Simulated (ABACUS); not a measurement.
LaMg under changes of volume

One of the cells (31.167 Å³/atom); the others are scaled copies at fixed shape and fractional positions:

```xyz
2
Lattice="3.9650 0.0000 0.0000 0.0000 3.9650 0.0000 0.0000 0.0000 3.9650" Properties=species:S:1:pos:R:3 pbc="T T T"
La    1.9825    1.9825    1.9825
Mg    0.0000    0.0000    0.0000
```

```yaml
Program: ABACUS 3.10.1
Functional: PBE
Potentials_or_basis: PseudoDojo NC SR 0.4.1 PBE standard
Cutoff: 1510 eV
Density_cutoff: 6041 eV
Basis: DZP LCAO (the cutoffs set its grid)
k_mesh: 7 × 7 × 7
Occupations: fermi-dirac, width 0.05 eV
Spin: no spin polarisation
```

| volume (Å³/atom) | energy over the lowest point (meV/atom) | pressure (GPa) |
| --- | --- | --- |
| 29.297 | 12.47 | 2.4 |
| 29.921 | ? | ? |
| 30.544 | 0.81 | 0.6 |
| 31.167 | 0.00 | -0.2 |
| 31.791 | 1.99 | -0.9 |
| 32.414 | 6.87 | -1.5 |
| 33.037 | 14.11 | -2.2 |

Q: What does the run at 29.921 Å³/atom give?

A: Energy over the lowest point 4.86 meV/atom; pressure 1.5 GPa.

Worked out: A Birch-Murnaghan fit of order 3 (a polynomial in V^(-2/3)) to the other rows has its minimum at 31.03 Å³/atom with B0 = V·E''(V) = 38 GPa and B' = 3.2. It gives 4.89 meV/atom at 29.921 Å³/atom, against the run's 4.86, and -dE/dV = 1.5 GPa, against 1.5.

Energies are extrapolated to zero smearing.

Caveats: the atomic orbitals were generated for these runs and aren't a published set; the basis of atomic orbitals isn't converged, which shifts pressures, moduli and gaps.

Time and hardware: 7 timed runs behind this (PBE equation of state; inputs of 2 atoms) needed 3.3 to 4.3 s of wall time each (median 4 s), on 4 MPI ranks of AMD EPYC 9B45 (Zen 5). Launch command: `OMP_NUM_THREADS=1 mpirun -np 4 abacus > log`. The hosts were shared with other jobs.
